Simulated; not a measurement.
Input and command of a calculation (plane waves; scalar-relativistic PAW potentials unless the input names others):

```yaml
crystal:
  lattice:
    - [9.0, 0.0, 0.0]
    - [0.0, 9.3, 0.0]
    - [0.0, 0.0, 6.1217107865]
  atoms:
    - { symbol: Mg, position: [0.5, 0.5, -0.0174878368], spin: 0.5 }
    - { symbol: Mg, position: [0.5, 0.5, 0.4824878368], spin: 0.5 }
basis:
  ecutwfc: 500
kpoints:
  mp_grid: { grid: [1, 1, 12] }
hamiltonian:
  xc: r2scan
  hubbard: { sites: [{ species: Mg, l: f, u_eff: 4.0 }] }
scf:
  occupations: { method: gaussian, width: 0.05 }
  max_iter: 60
output:
  forces: true
  eigenvalues: true
  stress: true
magnetization:
  spin_polarized: true
```

```bash
dft run input.yaml --threads 2 --pin off --max-ram 5120MiB --backend cpu --events-out ev --progress --plain --runs-dir out
```

Task: Will this input run?

Result: The program refuses it, because of a U on a shell that isn't there (hamiltonian.hubbard: not typed → {"sites": [{"species": "Mg", "l": "f", "u_eff": 4.0}]}). Without that key it is accepted.

Abridged log:
```
Error: inconsistent input (hamiltonian.hubbard.sites[].l, hamiltonian.hubbard.sites[].shell): the file of Mg doesn't list 4f, and it can't be added: PBE doesn't bind the shell 4f of the free atom, whose level lies at +1.07 eV. Type an atom or ion with it (hamiltonian.pseudopotentials.projection_atoms), take another file or name another shell
```